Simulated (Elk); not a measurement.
## ZnSe (Stilleite): equation of state with PBEsol

The system is ZnSe (Stilleite).

```
Se Zn
1.0
     0.00000    2.83380    2.83380
     2.83380    0.00000    2.83380
     2.83380    2.83380    0.00000
Se Zn
1 1
Direct
  0.75000 0.75000 0.75000
  0.00000 0.00000 0.00000
```

| Property | Result |
| --- | --- |
| Program | Elk 11.2.3 (patched build) |
| Task | equation of state |
| Functional | PBEsol |
| Potentials or basis | APW+lo converged |
| rgkmax | 10 |
| k mesh | 8 × 8 × 8 |
| Occupations | fermi-dirac, width 0.05 eV |
| Spin | no spin polarisation |

```json
{
 "Equilibrium volume": "22.35 Å³/atom",
 "Bulk modulus": "65 GPa",
 "Pressure derivative of the bulk modulus": "4.6 (rough: it moves with the points fitted)"
}
```

Energy against volume, from the lowest point:
| volume (Å³/atom) | energy (meV/atom) |
| --- | --- |
| 21.391 | 9.14 |
| 21.846 | 2.47 |
| 22.301 | 0.00 |
| 22.757 | 1.39 |
| 23.212 | 6.22 |
| 23.667 | 14.08 |
| 24.122 | 24.63 |

All runs of the series together: 11 min on 4 threads of Arm Neoverse V2 (shared host).
